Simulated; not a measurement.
## TePb: levels along high-symmetry lines

```
CELL_PARAMETERS angstrom
4.00229 0.00000 0.00000
0.00000 4.00229 0.00000
0.00000 0.00000 4.00229
ATOMIC_POSITIONS crystal
Te 0.50000 0.50000 0.50000
Pb 0.00000 0.00000 0.00000
```

Atom numbers follow the list: Te1, Pb2.

Structure from Materials Project entry mp-20943 (possibly hypothetical), not relaxed further.

No spin–orbit coupling, which matters for the heavy atoms here.

Computed with an electronic-structure code, DFT, r2SCAN, all-electron LAPW, scalar-relativistic.

Settings: a Γ-centred 10×10×10 k mesh, Fermi–Dirac smearing of 0.08 eV, basis error target 1 meV/atom, no spin polarisation.

Points in fractions of the reciprocal vectors of this cell: Γ (0, 0, 0), X (0, 0.5, 0), M (0.5, 0.5, 0), R (0.5, 0.5, 0.5). The path joins them by straight lines in the order Γ–X–M–Γ–R–X–R–M; legs that retrace an earlier one aren't tabulated. Energies are in eV from the Fermi level.

Problem. Is there a gap?

Solution. none: bands cross the Fermi level, a metal.

Problem. List the levels between -8 and 5 eV at the symmetry points.

Solution. 
Γ: -6.82, -1.61 (×3), 4.55 (×2)
X: -0.73, -0.16 (×2), 0.58, 2.54 (×2)
M: -4.45 (×2), 0.23, 3.76, 4.07 (×2)
R: -7.35, -2.52 (×3), -0.84 (×3)

The run behind this (2 atoms in its input) took 25 s on one thread of Arm Neoverse V1, with a peak memory of 0.43 GiB. The command was `dft run input.yaml --threads 1 --pin off --max-ram 2048MiB --backend cpu --events-out ev --progress --plain --runs-dir out`. The host was shared, so the time is rough. The program was a development build.
